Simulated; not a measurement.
This input for Ag2O was spoiled on purpose:

```yaml
crystal:
  lattice:
    - [3.084391652077, -2.886754443441e-11, 0.0]
    - [-1.542195826014, 2.671161525934, 0.0]
    - [0.0, 0.0, 4.9817748436]
  atoms:
    - { symbol: Ag, position: [0.3333333333333, 0.6666666666667, 0.2907831973] }
    - { symbol: Ag, position: [0.6666666666667, 0.3333333333333, 0.7092168027] }
    - { symbol: O, position: [0.0, 0.0, 0.0] }
basis:
  ecutwfc: 420
  ecutrho_ratio: 4
kpoints:
  mp_grid: { grid: [12, 12, 6] }
hamiltonian:
  xc: pbesol
  pseudopotentials: { kind: nc }
scf:
  occupations: { method: gaussian, width: 0.05 }
  max_iter: 80
output:
  forces: true
  stress: true
magnetization:
  spin_polarized: true
  spin_orbit: true
```

Launched as:
```sh
dft run input.yaml --threads 4 --pin off --max-ram 4096MiB --backend cpu --events-out ev --progress --plain --runs-dir out
```

Task: What is wrong with it?

Result: Spin-orbit coupling on scalar files. Against the sound input: magnetization: {"spin_polarized": true, "spin_orbit": true}; hamiltonian.pseudopotentials: {"kind": "nc"} (the cap on iterations is only a precaution).

What the program printed:

```
Error: 2 input errors — fix all and re-run
  1. inconsistent input (magnetization.spin_orbit, magnetization.noncollinear): true requires noncollinear: true — spin–orbit coupling acts on 2-spinor wavefunctions; set both flags
  2. inconsistent input (magnetization.spin_orbit, hamiltonian.pseudopotentials.kind): true requires a fully-relativistic hamiltonian.pseudopotentials.kind (nc_fr or paw_fr), or kind: all_electron without datasets and paw, which then solves Dirac's equation on LAPW. paw_fr resolves this project's PAW files (source: dft) by j as it reads them
```

The input was refused before any iteration. It ran for 0.04 s on 4 threads of Arm Neoverse N1 (shared host), peak memory 0.03 GiB. The run before the change (PBEsol, 420 eV, 12×12×6 mesh) gave:

| run | P (GPa) | gap on the mesh (eV) | cell moment (μB) | largest force component (eV/Å) |
| --- | --- | --- | --- | --- |
| sound | 0.0 | metal | – | 0.000 |

The chain of runs began from a cell as deposited in COD, expanded in volume. Of that entry: the entry's cell lengths or inner coordinates differ somewhat from later room-temperature determinations. The relaxed cell keeps the space group but stands far from the database's in volume, proportions or bond lengths, so the results may not describe the measured structure. The database's entry of this formula in the relaxed cell's space group, P-3m1, has axes of 3.072 × 3.072 × 4.941 Å and 13.46 Å³/atom (1963), the relaxed one 3.084 × 3.084 × 4.982 Å and 13.68.
